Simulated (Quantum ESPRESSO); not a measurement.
Crystal: TbO2.

```xyz
3
Lattice="0.0000 2.6100 2.6100 2.6100 0.0000 2.6100 2.6100 2.6100 0.0000" Properties=species:S:1:pos:R:3 pbc="T T T"
Tb    0.0000    0.0000    0.0000
O     3.9150    3.9150    3.9150
O     1.3050    1.3050    1.3050
```

Base run:

| Quantity | Value |
| --- | --- |
| Program | Quantum ESPRESSO 7.5 |
| Functional | PBE |
| Potentials or basis | SSSP 1.3 efficiency PBE |
| Cutoff | 748 eV |
| Density cutoff | 5987 eV |
| k mesh | 9 × 9 × 9 |
| Occupations | fermi-dirac, width 0.05 eV |
| Spin | collinear spin, ferromagnetic start |
| Starting moments | [6.0, 0.0, 0.0] μB |
| Hubbard terms | Tb f U = 3 eV |

Its results: band gap on the k mesh 0.09 eV, indirect (least direct gap 0.47 eV); pressure 13.4 GPa; net moment 6.99 μB per cell; site moments Tb +6.35; O +0.27 μB.

**Question.** After a change of settings the same cell gave: band gap on the k mesh none (metal or under the smearing width); pressure 15.7 GPa; net moment 6.80 μB per cell; site moments Tb +6.33; O +0.18 μB. Which change was it?
A. hubbard terms from Tb f U = 3 eV to Tb f U = 4 eV
B. hubbard terms from Tb f U = 3 eV to none
C. hubbard terms from Tb f U = 3 eV to Tb f U = 2 eV

**Answer.** A.

Caveats: the magnetic or orbital state may not be the lowest; spin-orbit coupling is left out, which moves the levels of the heavy elements; an odd mesh through Γ misses points on the zone boundary, where band edges often lie (some runs).

Wall-clock times with 3 atoms in the input: PBE single point, 3.2 min; PBE+U single point (4 runs), 3.4 to 4.1 min each. They ran on one thread of Arm Neoverse V1. Each time covers all that its run computed. The hosts were shared with other jobs, which can slow a run.
